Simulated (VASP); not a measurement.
# HoZn under changes of volume

One of the cells (22.778 Å³/atom); the others are scaled copies at fixed shape and fractional positions:

```
Ho Zn
1.0
     3.57150    0.00000    0.00000
     0.00000    3.57150    0.00000
     0.00000    0.00000    3.57150
Ho Zn
1 1
Direct
  0.00000 0.00000 0.00000
  0.50000 0.50000 0.50000
```

```yaml
Program: VASP 6.6.1
Functional: PBE
Potentials_or_basis: VASP PAW PBE potentials, release 64 (Ho, Zn)
Cutoff: 520 eV
k_mesh: 8 × 8 × 8
Occupations: fermi-dirac, width 0.05 eV
Spin: collinear spin, ferromagnetic start
Starting_moments: "[4.0, 0.0] μB"
```

```tsv
volume (Å³/atom)	energy over the lowest point (meV/atom)	pressure (GPa)	moment (μB per cell)
20.992	49.92	6.8	3.53
21.438	32.94	5.3	3.52
21.885	19.94	4.0	3.52
22.778	4.24	1.7	3.52
23.225	?	?	?
23.672	0.00	-0.1	3.51
```

What does the run at 23.225 Å³/atom give?

Energy over the lowest point 0.83 meV/atom; pressure 0.7 GPa; moment 3.51 μB per cell.

Worked out: A Birch-Murnaghan fit of order 3 (a polynomial in V^(-2/3)) to the other rows has its minimum at 23.61 Å³/atom with B0 = V·E''(V) = 44 GPa and B' = 4.8. It gives 0.84 meV/atom at 23.225 Å³/atom, against the run's 0.83, and -dE/dV = 0.7 GPa, against 0.7. A straight line through the other rows of the moment, of slope -0.00579 μB per Å³/atom, gives 3.51 μB, against the run's 3.51.

Energies are extrapolated to zero smearing.

Caveats: the magnetic or orbital state may not be the lowest; without U or exact exchange the f levels are misplaced, which can close gaps and shift moments and volumes.

Run times: 6 timed runs behind this (PBE equation of state; inputs of 2 atoms) needed 83 s to 1.7 min of wall time each (median 92 s), on one MPI rank of Intel Xeon Platinum 8559C (Emerald Rapids). Launch command: `mpirun -np 1 vasp_std > vasp.out`. The hosts were shared with other jobs.
